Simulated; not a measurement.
The crystal of AlCu3 (Pmmn), relaxed at this level, has 12.50 Å³/atom and no gap on the mesh:

```
CELL_PARAMETERS angstrom
4.23758 0.00000 0.00000
0.00000 5.20046 0.00000
0.00000 0.00000 4.53874
ATOMIC_POSITIONS crystal
Al 0.00000 0.00000 0.66557
Al 0.50000 0.50000 0.33443
Cu 0.00000 0.50000 0.66674
Cu 0.50000 0.00000 0.33326
Cu 0.00000 0.25096 0.16475
Cu 0.00000 0.74904 0.16475
Cu 0.50000 0.24904 0.83525
Cu 0.50000 0.75096 0.83525
```

In a supercell of 16 atoms, Al and Cu atoms were exchanged at random. Each cell was relaxed without symmetry on coarser meshes and computed once more; the crystal stands on its own mesh of 8×8×8. Computed with DFT PBE, scalar-relativistic, plane waves, PAW.

Cutoff 420 eV; k points 6×6×7 on the computed 16-atom cell (Γ-centred); Gaussian smearing, width 0.10 eV; no spin polarisation. Other cells take the settings in the table.

The relaxation ran on 3×3×3 k points with a smearing of 0.1 eV, from sites shaken by 0.02 Å.

Question: How do energy, volume and gap follow the disorder?

Answer: One draw a row:

```csv
pairs exchanged,E − E(crystal) (meV/atom),per exchange (eV),V/V(crystal),gap on mesh (eV),k mesh,P (GPa),largest force (eV/Å)
1,31.8,0.51,1.006,0.00,6×6×6,0.0,0.10
2,41.5,0.33,1.008,0.00,6×6×6,0.0,0.10
3,52.0,0.28,1.011,0.00,6×6×7,-0.2,0.08
```

Cost: 6 runs of about 42 core-minutes in all (earlier runs that led there not counted), on Intel Xeon Platinum 8259CL (Skylake/Cascade Lake) (shared hosts).